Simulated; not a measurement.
The elements of this relaxed crystal are hidden behind letters.

```
lattice vectors (Å)
   5.0105   -2.8902    0.0000
   5.0105    2.8902    0.0000
   0.0000    0.0000    5.3981
fractional positions
X 0.3254 0.6746 0.9898
X 0.6746 0.3254 0.4898
Z 0.0070 0.3338 0.9926
Z 0.6662 0.9930 0.9926
Z 0.9930 0.6662 0.4926
Z 0.3338 0.0070 0.4926
Q 0.0264 0.3337 0.3590
Q 0.6663 0.9736 0.3590
Q 0.9736 0.6663 0.8590
Q 0.3337 0.0264 0.8590
Q 0.3078 0.6922 0.3950
Q 0.6922 0.3078 0.8950
```

Method: DFT PBE, scalar-relativistic, plane waves, PAW. Cutoff 420 eV, Γ-centred 6×6×6 mesh (12-atom cell), Gaussian smearing of 0.02 eV, no spin polarisation.

* Space group: Cmc2_1 (No. 36)
* Conventional cell: a = 10.021 Å, b = 5.780 Å, c = 5.398 Å
* Volume per atom: 13.03 Å³
* Density: 6.29 g/cm³
* Energy over the elements: −0.243 eV/atom
* Gap on the 6×6×6 mesh of the 12-atom cell: 0.87 eV

Energies are uncorrected and count from the elements' standard states at the same level.

Problem. X is a p-block element of period 5, Z is a p-block element of period 4 and Q is a p-block element of period 2. Which elements are they?

Solution. X = In, Z = Ga, Q = N, so the formula is InGa2N3. Density times volume gives a mean mass of 6.29 × 13.03/1.6605 = 49.4 u per atom, and this set has 49.4 u. In has 4 N at 2.18–2.19 Å; around Ga lie 4 N at 1.97–1.98 Å; N on a site of symmetry 1 has 3 Ga at 1.97–1.98 Å and 1 In at 2.18 Å; 1 more site not described. Other sets within the hints have nearly the same mass, so mass alone doesn't settle it; this one was computed.

Kohn–Sham gaps at this level usually fall short of measured ones. A later test with randomly moved atoms came back to the same energy, though modes that don't fit the test's cell weren't probed.

Wall time of the runs with 12 atoms in the input, where recorded: PBE single point, 12 s; PBE cell relaxation, 2.4 min. They ran on one thread of Intel Xeon Platinum 8488C (Sapphire Rapids). Launch command: `dft run input.yaml --threads 1 --pin off --max-ram 2560MiB --backend cpu --events-out ev --progress --plain --runs-dir out`. The times give a sense of scale, and aren't a controlled comparison. The hosts were shared, so the times are rough. The program was a development build.
